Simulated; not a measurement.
The system is InGaN2.

```
CELL_PARAMETERS angstrom
3.39929 0.00000 0.00000
-1.69964 2.94387 0.00000
0.00000 0.00000 5.55161
ATOMIC_POSITIONS crystal
In 0.00000 0.00000 0.99840
Ga 0.66667 0.33333 0.49536
N 0.00000 0.00000 0.60222
N 0.66667 0.33333 0.14562
```

The cell comes from a database or a generator and needn't be the stable form of this composition.

Base run:

* Program: an electronic-structure code
* Functional: PBEsol
* Potentials or basis: all-electron LAPW, scalar-relativistic
* Cutoff: 393 eV (chosen from the basis error)
* Basis error allowed: 0.002 eV/atom
* k mesh: 9 × 9 × 5
* Occupations: fermi-dirac, width 0.05 eV
* Spin: no spin polarisation

Its results: band gap on the k mesh 0.19 eV, direct; pressure -5.2 GPa; largest force 0.062 eV/Å.

Task: The run is repeated on the same cell with these changes: functional from PBEsol to r2SCAN. What comes out?

Result: Band gap on the k mesh 0.56 eV, direct; pressure -4.8 GPa; largest force 0.055 eV/Å.

r2SCAN gives the wider gap, since meta-GGAs in the generalised Kohn-Sham scheme recover part of the derivative discontinuity.

Caveats: spin-orbit coupling is left out, which moves the levels of the heavy elements.

Wall times with 4 atoms in the input: PBEsol band structure, 38 s; r2SCAN band structure, 40 s. They ran on 2 threads of AMD EPYC 7R43 (Zen 3). Each time covers all that its run computed. The hosts were shared with other jobs. The program was a development build.
